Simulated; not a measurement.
The elements of this relaxed crystal are hidden behind letters.

```
lattice vectors (Å)
   1.5855   -2.2463    0.0000
   1.5855    2.2463    0.0000
   0.0000    0.0000    4.4830
fractional positions
X 0.0000 0.0000 0.0000
Z 0.5000 0.5000 0.5000
```

Theory: DFT PBE, scalar-relativistic, plane waves, PAW. Plane waves to 420 eV, a 22×22×12 mesh through Γ for the 2-atom cell and 0.10 eV Gaussian smearing; no spin polarisation.

```
Space group                                 : Cmmm (No. 65)
Conventional cell                           : a = 3.171 Å, b = 4.493 Å, c = 4.483 Å
Volume per atom                             : 15.97 Å³
Density                                     : 14.55 g/cm³
Formation energy                            : 0.00 eV/atom
Gap on the 22×22×12 mesh of the 2-atom cell : 0 eV (a metal)
```

Energies are uncorrected and count from the elements' standard states at the same level.

Task: X is a d-block element of period 5 and Z is a d-block element of period 6. Which elements are they?

Result: X = Mo, Z = W, so the formula is MoW. Density times volume gives a mean mass of 14.55 × 15.97/1.6605 = 139.9 u per atom, and this set has 139.9 u. Around Mo lie 4 W at 2.75 Å, 4 Mo at 2.75 Å, 2 Mo at 3.17 Å and 4 W at 3.17 Å; around W lie 4 Mo at 2.75 Å, 4 W at 2.75 Å, 2 W at 3.17 Å and 4 Mo at 3.17 Å. Other sets within the hints have nearly the same mass, so mass alone doesn't settle it; this one was computed.

Spin–orbit coupling, which can matter for W, is left out. A later test with randomly moved atoms came back to the same energy, though modes that don't fit the test's cell weren't probed.

Wall-clock times with 2 atoms in the input, where recorded: PBE single point (2 runs), 1.4 to 4.9 s each; PBE cell relaxation, 3 min. They ran on one thread of Arm Neoverse V2. Launch command: `dft run input.yaml --threads 1 --pin off --max-ram 2560MiB --backend cpu --events-out ev --progress --plain --runs-dir out`. The times give a sense of scale, and aren't a controlled comparison. The hosts were shared, and the program was a development build.
